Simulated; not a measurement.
The system is OsRu.

```
CELL_PARAMETERS angstrom
2.72701 0.00000 0.00000
-1.36351 2.36166 0.00000
0.00000 0.00000 4.30032
ATOMIC_POSITIONS crystal
Os 0.33333 0.66667 0.50000
Ru 0.00000 0.00000 0.00000
```

The cell comes from a database or a generator and needn't be the stable form of this composition.

| Item | Value |
| --- | --- |
| Program | unnamed code |
| Task | single point |
| Functional | PBE |
| Potentials or basis | built-in PAW |
| Cutoff | 420 eV (not typed: the program's choice for these potentials) |
| k mesh | 11 × 11 × 6 |
| Occupations | fermi-dirac, width 0.05 eV |
| Spin | no spin polarisation |

On this cell: pressure 4.7 GPa; largest force under 0.003 eV/Å; band gap on the k mesh none (metal or under the smearing width).

The same run follows on a disturbed copy (atoms moved at random, drawn with an rms of 0.05 Å):

```
Os Ru
1.0
     2.72701    0.00000    0.00000
    -1.36351    2.36166    0.00000
     0.00000    0.00000    4.30032
Os Ru
1 1
Direct
  0.35334 0.67689 0.50414
  0.99498 0.99214 0.00481
```

Q: What changes?

A: The energy (extrapolated to zero smearing) moves by +6.8 meV/atom; pressure 4.9 GPa; largest force 0.437 eV/Å; band gap on the k mesh none (metal or under the smearing width).

Forces on the atoms (eV/Å):
```
Os  -0.314 -0.302  0.044
Ru   0.314  0.302 -0.044
```

Stress tensor (GPa, compression positive):
```
 4.44  0.60 -0.02
 0.60  3.32 -0.02
-0.02 -0.02  6.86
```

Cost: of two timed runs behind this (PBE single point; inputs of 2 atoms), the shorter needed 1.6 s of wall time and the longer 7.1 s, on 2 threads of Intel Xeon at 2.7 GHz. Launch command: `dft run input.yaml --threads 2 --pin off --max-ram 5120MiB --backend cpu --events-out ev --progress --plain --runs-dir out`. The hosts were shared with other jobs. The program was a development build.
